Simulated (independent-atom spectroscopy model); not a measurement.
Photoelectron survey of HfSiPd

Material: HfSiPd, density 10.797 g/cm³ (from a cell in the Crystallography Open Database). Simulated survey. Each area is atoms × Dirac-Hartree-Slater cross section × dipole angular factor (unpolarised light) × TPP-2M mean free path, with flat transmission and tabulated elemental binding energies, so there are no chemical shifts. The TPP-2M gap parameter is set to 0, which shortens the paths if the solid is an insulator. At this photon energy non-dipole terms are ignored and TPP-2M is extrapolated. Listed are full shells bound by more than 14 eV, with kinetic energy above 150 eV and area above 1 % of the strongest (a doublet is listed only if both partners pass the cuts on binding and kinetic energy, and then whole if its stronger partner passes 1 %); Auger lines and the 2s levels of N, O and F are left out, and shallow levels are bands in real solids.

Input settings:

```yaml
task: "xps"
elements: ["Hf", "Si", "Pd"]
counts: [1, 1, 1]
density: 10.797   # g/cm^3
photon_energy: 2984.3   # eV
source_analyser_angle: 60   # deg
valence_electrons: 18
tpp_gap_parameter: 0.0   # eV
```

Conditions: photon energy 2984.3 eV, 60° between source and analyser.

Peaks as binding energy (eV) (assignment, relative intensity): 14.2 (Hf 4f7/2, 5.5), 15.9 (Hf 4f5/2, 4.4), 29.9 (Hf 5p3/2, 3.2), 38.0 (Hf 5p1/2, 1.7), 50.9 (Pd 4p3/2, 4.5), 55.7 (Pd 4p1/2, 2.4), 64.2 (Hf 5s, 1.7), 87.1 (Pd 4s, 2.7), 149.7 (Si 2s, 2.8), 211.5 (Hf 4d5/2, 27.2), 220.0 (Hf 4d3/2, 19.5), 335.2 (Pd 3d5/2, 14.7), 340.5 (Pd 3d3/2, 10.3), 380.7 (Hf 4p3/2, 21.6), 438.2 (Hf 4p1/2, 10.5), 532.3 (Pd 3p3/2, 24.9), 538.0 (Hf 4s, 8.4), 559.9 (Pd 3p1/2, 13.1), 671.6 (Pd 3s, 11.6), 1662.0 (Hf 3d5/2, 100.0), 1716.0 (Hf 3d3/2, 68.9), 1839.0 (Si 1s, 24.6), 2107.0 (Hf 3p3/2, 38.8), 2365.0 (Hf 3p1/2, 13.4), 2601.0 (Hf 3s, 7.0).

Question: How do the shares of the listed intensity compare with the atomic fractions?

Answer: Hf: 74.8 % of the intensity, 33.3 % of the atoms; Pd: 19.0 % of the intensity, 33.3 % of the atoms; Si: 6.2 % of the intensity, 33.3 % of the atoms. Subshell cross sections and mean free paths differ from peak to peak.
